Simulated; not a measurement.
A plane-wave DFT run (scalar-relativistic PAW potentials unless the input names others): input and command.

```yaml
crystal:
  lattice:
    - [3.5667547989, 0.0, 0.0]
    - [0.0, 3.6210708618, 0.0]
    - [0.0, 0.0, 5.2824585185]
  atoms:
    - { symbol: Zr, position: [0.0, 0.0, 0.0] }
    - { symbol: Zr, position: [0.5, 0.5, 0.5] }
    - { symbol: O, position: [0.0, 0.5, 0.1927881265] }
    - { symbol: O, position: [0.0, 0.5, 0.6927881265] }
    - { symbol: O, position: [0.5, 0.0, 0.3072118735] }
    - { symbol: O, position: [0.5, 0.0, 0.8072118735] }
basis:
  ecutwfc: 420
kpoints:
  mp_grid: { grid: [6, 6, 4] }
hamiltonian:
  xc: pbe
scf:
  Occupations: { method: gaussian, width: 0.05 }
  max_iter: 75
output:
  forces: true
  eigenvalues: true
  stress: true
```

```bash
dft run input.yaml --threads 1 --pin off --max-ram 2560MiB --backend cpu --events-out ev --progress --plain --runs-dir out
```

Task: Will this input run?

Result: The program refuses it, because of a misspelt key (the key scf.occupations typed as Occupations). With the key spelt rightly it is accepted.

Abridged log:
```
Error: YAML parse error: error: line 20 column 3: unknown field `Occupations`, expected one of max_iter, algorithm, n_extra_bands, self_checks, convergence, lower_state_search, omitted_lower_state_checks, lower_solution_reach, mixing, occupations, eigensolver, initial_density, exx
  --> <input>:20:3
   |
18 |   xc: pbe
19 | scf:
20 |   Occupations: { method: gaussian, width: 0.05 }
   |   ^ unknown field `Occupations`, expected one of max_iter, algorithm, n_extra_bands, self_checks, convergence, lower_state_search, omitted_lower_state_checks, lower_solution_reach, mixing, occupations, eigensolver, initial_density, exx
21 |   max_iter: 75
22 | output:
   |
```